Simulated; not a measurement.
The calculation used DFT PBE, scalar-relativistic, plane waves, PAW.

Cutoff 420 eV; k points 9×9×9 on the computed 4-atom cell (Γ-centred); Gaussian smearing, width 0.02 eV; no spin polarisation.

```
Na Sc O
1.0
     1.50023    0.86616    5.46514
    -1.50023    0.86616    5.46514
     0.00000   -1.73231    5.46514
Na Sc O
1 1 2
Cartesian
  0.0000 0.0000 8.1977
  0.0000 0.0000 0.0000
  0.0000 0.0000 4.2101
  0.0000 0.0000 12.1853
```

Question: Is this geometry at equilibrium? Which atom feels the largest force?

Answer: It isn't. Atom 3 (O) feels (0.00, 0.00, 1.91) eV/Å, 1.915 eV/Å in size, and symmetry-related atoms feel the same size.

Question: Give all forces and the stress.

Answer:
| atom | Fx | Fy | Fz |
| --- | --- | --- | --- |
| Na1 | 0.000 | 0.000 | 0.000 |
| Sc2 | 0.000 | 0.000 | 0.000 |
| O3 | 0.000 | 0.000 | 1.915 |
| O4 | 0.000 | 0.000 | -1.915 |
Stress (GPa, compression positive):
```
19.25  0.00  0.00
 0.00 19.25  0.00
 0.00  0.00 -3.26
```

Cost: the PBE single point behind this (4 atoms in its input) took 8.1 s on one thread (processor not recorded). The command was `dft run input.yaml --threads 1 --pin off --max-ram 1331MiB --backend cpu --events-out ev --progress --plain --runs-dir out`. The program was a development build.
